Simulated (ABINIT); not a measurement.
HgS:

```xyz
2
Lattice="0.0000 2.9259 2.9259 2.9259 0.0000 2.9259 2.9259 2.9259 0.0000" Properties=species:S:1:pos:R:3 pbc="T T T"
Hg    0.0000    0.0000    0.0000
S     4.3888    4.3888    4.3888
```

Measurements of this composition are mostly on another form, of space group No. 152.

Base run:

| Item | Value |
| --- | --- |
| Program | ABINIT 10.8.3 (patched build) |
| Functional | HCTH407 |
| Potentials or basis | JTH PAW PBE v2.0 |
| Cutoff | 544 eV |
| k mesh | 8 × 8 × 8 |
| Occupations | fermi-dirac, width 0.05 eV |
| Spin | no spin polarisation |

Its results: band gap on the k mesh none (metal or under the smearing width); pressure 6.1 GPa.

After a change of settings the same cell gave: band gap on the k mesh none (metal or under the smearing width); pressure 8.6 GPa. Which change was it?
A. functional from HCTH407 to BLYP
B. functional from HCTH407 to PW91; potentials or basis from JTH PAW PBE v2.0 to PseudoDojo NC SR PBE v0.4.1 standard; cutoff from 544 eV to 898 eV; valence electrons from 18 to 26
C. functional from HCTH407 to LDA-VWN; potentials or basis from JTH PAW PBE v2.0 to JTH PAW LDA v2.0
D. functional from HCTH407 to PBEsol; k mesh from 8 × 8 × 8 to 3 × 3 × 3

A.

Caveats: the PAW data sets were made with another functional, which shifts forces and pressure a little; spin-orbit coupling is left out, which moves the levels of the heavy elements.

Run times: 9 timed runs behind this (inputs of 2 atoms) took 14 s to 2.4 min of wall time each (median 76 s), on one thread of Intel Xeon 6975P-C (Granite Rapids). Among them: PBE single point, 14 s; PBEsol single point, 17 s; LDA-VWN band structure, 55 s; PBE band structure, 82 s; HCTH407 band structure, 87 s; PW91 band structure, 2.4 min. Each time covers all that its run computed. The hosts were shared, so the times are rough.
